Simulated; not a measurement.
**Lattice dynamics at Γ of TiO2 (I4/m)**

Perturbation theory with PBEsol on the PBEsol cell, ground state and force constants on a 6×6×6 mesh. The values are computed, spin-unpolarised, and not measurements.

The symmetry is I4/m (No. 87, tetragonal); a = 8.664 Å, c = 3.762 Å in the conventional setting, 11.77 Å³ an atom. Ti is surrounded by 6 O at 1.79–2.26 Å; O is surrounded by 4 Ti at 1.94–2.26 Å; O is surrounded by 2 Ti at 1.79–1.81 Å.

```
Ti O
1.0
    -4.33221    4.33221    1.88078
     4.33221   -4.33221    1.88078
     4.33221    4.33221   -1.88078
Ti O
4 8
Direct
  0.29216 0.00456 0.29672
  0.00456 0.70784 0.71241
  0.99544 0.29216 0.28759
  0.70784 0.99544 0.70328
  0.49836 0.15113 0.64949
  0.16197 0.84076 0.00273
  0.15113 0.50164 0.65277
  0.15924 0.16197 0.32120
  0.84076 0.83803 0.67880
  0.84887 0.49836 0.34723
  0.83803 0.15924 0.99727
  0.50164 0.84887 0.35051
```

Optical modes without the longitudinal term:

| ω (cm⁻¹) | degeneracy | IR intensity, summed over the level ((D/Å)²/amu) |
| --- | --- | --- |
| 26 | 1 | 0.00 |
| 163 | 1 | 0.00 |
| 169 | 2 | 0.00 |
| 175 | 1 | 0.00 |
| 179 | 1 | 0.00 |
| 196 | 1 | 0.00 |
| 217 | 1 | 0.00 |
| 236 | 1 | 40.38 |
| 239 | 2 | 34.91 |
| 253 | 2 | 188.59 |
| 255 | 2 | 0.00 |
| 334 | 1 | 0.00 |
| 342 | 2 | 5.75 |
| 355 | 1 | 0.00 |
| 381 | 1 | 0.00 |
| 408 | 1 | 165.91 |
| 409 | 1 | 0.00 |
| 460 | 2 | 1.01 |
| 517 | 2 | 0.00 |
| 522 | 1 | 0.00 |
| 544 | 1 | 0.00 |
| 561 | 1 | 0.00 |
| 618 | 1 | 0.00 |
| 816 | 2 | 218.25 |
| 860 | 1 | 0.00 |

The zone-centre optical frequencies run from 26 to 860 cm⁻¹, none imaginary (the rest of the zone wasn't tested). With the long-range field the highest mode reaches 1019 cm⁻¹. By the program's warning the force constants, and with them frequencies and ε⁰, aren't converged on this mesh. Of the real levels 7 are infrared active, the strongest at 816 cm⁻¹.

ε∞: 6.21 along x and y, 5.98 along z. With the ions relaxed, ε⁰ is 36.0 along x and y, 32.0 along z. Born charges, averaged over directions: Ti +5.96, O -3.18 to -2.78 e. The program notes that the ground state's band table doesn't vouch for all the bands that the response reads.

For comparison, on the r2SCAN cell the mean ε∞ is 5.57 with r2SCAN (ground state on 6×6×6; least gap 2.09 eV in its run on 8×8×8 and the special points).

Time and hardware: 7 timed runs behind this needed 4.8 s to 2.2 min of wall time each (median 39 s), on one NVIDIA H100 GPU, with 2 threads of AMD EPYC 7R13 (Zen 3). Among them: PBE band structure (12 atoms), 4.8 s; r2SCAN single point (12 atoms), 5 s; r2SCAN relaxation (12 atoms), 12 s; PBE relaxation (12 atoms), 39 s; PBEsol relaxation (12 atoms), 44 s; PBEsol phonon run, 2 min. Each time covers all that its run computed. The hosts were shared, so the times are rough. The program was a development build.
